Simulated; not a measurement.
Calculated gradients around a point defect for GaN with Sn replacing Ga

Defect: Sn replacing Ga, cell charge +1, 48 atoms; a supercell of GaN (wurtzite type, P6_3mc) built from a structure deposited in the COD, with the ions relaxed around the defect (PBE).

```yaml
crystal:
  lattice:
    - [6.36000, 0.00000, 0.00000]
    - [-4.77000, 8.26188, 0.00000]
    - [0.00000, 0.00000, 10.33200]
  atoms:
    - { symbol: Sn, position: [0.16696, 0.22269, 0.99858] }
    - { symbol: Ga, position: [0.16673, 0.22239, 0.50007] }
    - { symbol: Ga, position: [0.16466, 0.55854, 0.00030] }
    - { symbol: Ga, position: [0.16567, 0.55608, 0.49926] }
    - { symbol: Ga, position: [0.16613, 0.88489, 0.00043] }
    - { symbol: Ga, position: [0.16580, 0.88761, 0.49918] }
    - { symbol: Ga, position: [0.66771, 0.22360, 0.00100] }
    - { symbol: Ga, position: [0.66771, 0.22354, 0.49931] }
    - { symbol: Ga, position: [0.67443, 0.56031, 0.00017] }
    - { symbol: Ga, position: [0.66871, 0.55642, 0.49947] }
    - { symbol: Ga, position: [0.66020, 0.88337, 0.00041] }
    - { symbol: Ga, position: [0.66537, 0.88727, 0.49931] }
    - { symbol: Ga, position: [0.33558, 0.10872, 0.25379] }
    - { symbol: Ga, position: [0.33485, 0.10949, 0.74376] }
    - { symbol: Ga, position: [0.33702, 0.44907, 0.25368] }
    - { symbol: Ga, position: [0.33593, 0.44778, 0.74397] }
    - { symbol: Ga, position: [0.33281, 0.77734, 0.25019] }
    - { symbol: Ga, position: [0.33252, 0.77722, 0.74819] }
    - { symbol: Ga, position: [0.82733, 0.10851, 0.25374] }
    - { symbol: Ga, position: [0.82915, 0.10921, 0.74387] }
    - { symbol: Ga, position: [0.83340, 0.44481, 0.25025] }
    - { symbol: Ga, position: [0.83346, 0.44474, 0.74892] }
    - { symbol: Ga, position: [0.83375, 0.77807, 0.25017] }
    - { symbol: Ga, position: [0.83409, 0.77826, 0.74865] }
    - { symbol: N, position: [0.16682, 0.22245, 0.19695] }
    - { symbol: N, position: [0.16674, 0.22242, 0.69041] }
    - { symbol: N, position: [0.16640, 0.55501, 0.18789] }
    - { symbol: N, position: [0.16525, 0.55579, 0.68742] }
    - { symbol: N, position: [0.16699, 0.88924, 0.18800] }
    - { symbol: N, position: [0.16612, 0.88785, 0.68728] }
    - { symbol: N, position: [0.66647, 0.22194, 0.18840] }
    - { symbol: N, position: [0.66766, 0.22345, 0.68725] }
    - { symbol: N, position: [0.66651, 0.55553, 0.18780] }
    - { symbol: N, position: [0.66893, 0.55647, 0.68777] }
    - { symbol: N, position: [0.66669, 0.88898, 0.18798] }
    - { symbol: N, position: [0.66525, 0.88732, 0.68753] }
    - { symbol: N, position: [0.33342, 0.11091, 0.44029] }
    - { symbol: N, position: [0.34018, 0.10550, 0.93392] }
    - { symbol: N, position: [0.33385, 0.44495, 0.44041] }
    - { symbol: N, position: [0.34230, 0.45594, 0.93422] }
    - { symbol: N, position: [0.33315, 0.77762, 0.43761] }
    - { symbol: N, position: [0.33185, 0.77681, 0.93686] }
    - { symbol: N, position: [0.83277, 0.11069, 0.44032] }
    - { symbol: N, position: [0.81755, 0.10479, 0.93412] }
    - { symbol: N, position: [0.83333, 0.44463, 0.43762] }
    - { symbol: N, position: [0.83240, 0.44374, 0.93810] }
    - { symbol: N, position: [0.83346, 0.77785, 0.43766] }
    - { symbol: N, position: [0.83592, 0.78013, 0.93755] }
```

Sites (sets of like atoms) are named by element and the number of their first atom in this list.

The defect sits at fractional position (0.1670, 0.2227, 0.9986).

Level of theory: DFT, PBE, plane waves and PAW, scalar-relativistic, 420 eV cutoff, Γ-centred 4×3×2 k-points, Fermi–Dirac smearing 0.01 eV, cell charge +1.

Conventions: |V_zz| ≥ |V_yy| ≥ |V_xx|, η = (V_xx − V_yy)/V_zz, C_Q = eQV_zz/h.

Moments used: Q(14N) = 20.44 mb; Q(69Ga) = 171.0 mb. A dash for C_Q marks nuclei without such a moment.

The last gradient column comes from a run on the pure host: its own cell of 4 atoms at the same lattice, PBE, 12×12×7 k-points, ions relaxed with PBE. Small differences can come from the two k-meshes. Its pressure is 7 GPa.

Question: What gradients do the nuclei at and around the defect feel?

Answer: The run is not spin-polarised.

| site | atoms alike | distance (Å) | to the next image (Å) | V_zz (10²¹ V/m²) | η | C_Q (MHz) | V_zz (η) in the pure host |
| --- | --- | --- | --- | --- | --- | --- | --- |
| Sn | 1 | 0.00 | 6.36 | 1.57 | 0.27 | – | Ga 0.42 (0.00) |
| N38 | 1 | 2.04 | 4.84 | 1.63 | 0.11 | 0.808 | 0.024 (0.00) |
| N44 | 1 | 2.04 | 4.85 | 1.66 | 0.14 | 0.818 | 0.024 (0.00) |
| N40 | 1 | 2.04 | 6.56 | 1.75 | 0.15 | 0.865 | 0.024 (0.00) |
| N25 | 1 | 2.05 | 6.68 | 1.79 | 0.03 | 0.887 | 0.024 (0.00) |
| Ga7 | 1 | 3.18 | 3.18 | 1.94 | 0.19 | 8.00 | 0.42 (0.00) |
| N26 | 1 | 3.18 | 7.11 | 0.050 | 0.32 | 0.025 | 0.024 (0.00) |
| Ga3 | 1 | 3.21 | 5.50 | 2.14 | 0.78 | 8.84 | 0.42 (0.00) |
| Ga5 | 1 | 3.22 | 5.51 | 2.27 | 0.52 | 9.37 | 0.42 (0.00) |
| Ga16 | 1 | 3.22 | 7.10 | 3.62 | 0.52 | 15.0 | 0.42 (0.00) |
| Ga20 | 1 | 3.22 | 5.51 | 3.67 | 0.43 | 15.2 | 0.42 (0.00) |
| Ga14 | 1 | 3.22 | 5.51 | 3.73 | 0.42 | 15.4 | 0.42 (0.00) |
| Ga6 | 1 | 6.07 | 6.08 | 0.62 | 0.64 | 2.54 | 0.42 (0.00) |
| N41 | 1 | 6.64 | 6.65 | 0.094 | 0.60 | 0.046 | 0.024 (0.00) |

The nearest sites are listed, then the nearest (where missing) and the farthest of each element: 14 of 48 sites, with |V_zz| up to 2.67 on the others.

Against the pure host, among the host's own atoms, the gradient tensor moves most on Ga14 at 3.22 Å, by 3.31 along its most changed direction (V_zz from 0.42 to 3.73); on N41, the farthest listed (6.64 Å), it moves by 0.07. On Ga7, Ga3 and Ga5 the largest value lies along another axis than in the host, so the two V_zz can't be compared directly.

The impurity has 4 N at 2.04–2.05 Å; also 1 N at 3.18 Å. Its isomer shift, from the density at the nucleus and a line fitted to measured compounds (rms miss 0.12 mm/s), is 0.85 mm/s against SnO₂, with ΔE_Q = -0.13 mm/s.

The defect repeats with the cell of 48 atoms, so it feels its images. Ga7, Ga6 and N41 lie about as near to a second image as to the first, so V_zz and η there (zeros too) aren't those beside a lone defect. The shape of the repeated cell lowers the symmetry of the defect's site from 3m to 1, so η and the spread among like neighbours partly reflect the cell. A uniform background compensates the cell's charge. Without spin–orbit coupling (the program notes it for Sn) the gradients can shift by some per cent, and by up to a factor of two, as the program warns. The cell keeps the host's lattice, and with the defect in it the PBE pressure is 11 GPa (in a charged cell this depends on the convention for the mean potential).

Of two timed runs behind this (inputs of 4 to 48 atoms), the shorter took 47 s of wall time and the longer 6.6 min, on 1 to 4 threads of Arm Neoverse N1 or Arm Neoverse V1. Launch command of the longer: `dft run input.yaml --threads 4 --pin off --max-ram 8192MiB --backend cpu --events-out ev --progress --plain --runs-dir out`. The machines were shared, so the times are rough. The program was a development build.
